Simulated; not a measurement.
Relaxed (101) slab cut from WO$_{2}$ (space group P4_2/mnm (No. 136)); the slab's formula is WO2, its outer planes O (top) and O (bottom):

```xyz
30
Lattice="4.9552 0.0000 0.0000 0.0000 5.6286 0.0000 0.0000 0.0000 25.7189" Properties=species:S:1:pos:R:3 pbc="T T T"
O     1.1731    0.2289    7.5784
O     1.3044    3.0432    7.5784
W     0.1264    4.3306    8.2553
W     2.3512    1.5163    8.2553
O     3.6098    5.6046    8.7225
O     3.8230    2.7903    8.7225
O     1.1017    4.7380    9.8583
O     1.3759    1.9237    9.8583
W    -0.0389    3.1466   10.4850
W     2.5165    0.3323   10.4850
O     3.5462    4.3592   11.1493
O     3.8865    1.5449   11.1493
O     1.0611    3.4341   12.2106
O     1.4165    0.6198   12.2106
W     0.0000    1.8298   12.8594
W     2.4776    4.6440   12.8594
O     3.5387    3.0397   13.5082
O     3.8940    0.2254   13.5082
O     1.0687    2.1146   14.5695
O     1.4089    4.9289   14.5695
W     0.0389    0.5129   15.2338
W     2.4387    3.3272   15.2338
O     3.5793    1.7358   15.8606
O     3.8534    4.5501   15.8606
O     1.1322    0.8692   16.9964
O     1.3454    3.6835   16.9964
W    -0.1264    4.9575   17.4636
W     2.6039    2.1432   17.4636
O     3.6507    0.6163   18.1405
O     3.7820    3.4306   18.1405
```

The calculation used DFT PBEsol, scalar-relativistic, plane waves, PAW. Settings: cutoff 420 eV, Γ-centred mesh 7×6×1 on the computed 30-atom cell, Gaussian smearing of 0.10 eV; no spin polarisation. The cell repeats along c with a dipole correction in the vacuum.

The potential is the smooth part; its values at the atoms depend on the PAW datasets.

Q: How does the plane-averaged electrostatic potential energy of an electron run along c, counted from the Fermi level?

A:
```
z (Å) V (eV)
 2.86    3.73
 3.14    3.73
 3.43    3.73
 3.71    3.73
 4.00    3.73
 4.29    3.73
 4.57    3.72
 4.86    3.72
 5.14    3.72
 5.43    3.71
 5.72    3.68
 6.00    3.61
 6.29    3.46
 6.57    3.05
 6.86    2.02
 7.14   -1.32
 7.43   -5.80
 7.72   -9.97
 8.00  -11.93
 8.29  -13.00
 8.57  -12.81
 8.86   -9.13
 9.14   -4.12
 9.43   -3.24
 9.72   -6.91
10.00  -10.87
10.29  -12.29
10.57  -11.86
10.86  -11.46
11.14   -8.53
11.43   -4.33
11.72   -2.96
12.00   -5.50
12.29   -9.73
12.57  -11.91
12.86  -11.71
13.15  -11.91
13.43   -9.73
13.72   -5.50
14.00   -2.96
14.29   -4.33
14.57   -8.53
14.86  -11.46
15.15  -11.86
15.43  -12.29
15.72  -10.87
16.00   -6.91
16.29   -3.24
16.57   -4.12
16.86   -9.13
17.15  -12.81
17.43  -13.00
17.72  -11.93
18.00   -9.97
18.29   -5.80
18.57   -1.32
18.86    2.02
19.15    3.05
19.43    3.46
19.72    3.61
20.00    3.68
20.29    3.71
20.58    3.72
20.86    3.72
21.15    3.72
21.43    3.73
21.72    3.73
22.00    3.73
22.29    3.73
22.58    3.73
22.86    3.73
```

The vacuum level lies 3.73 eV above the Fermi level.

Spin-orbit coupling is left out, which matters for the bands of heavy elements. Spin polarisation was left out, and a magnetic state may lie lower.

Cost: 1 run of about 41 core-minutes, on Intel Xeon Processor @ 2.50GHz (Skylake/Cascade Lake) (shared hosts).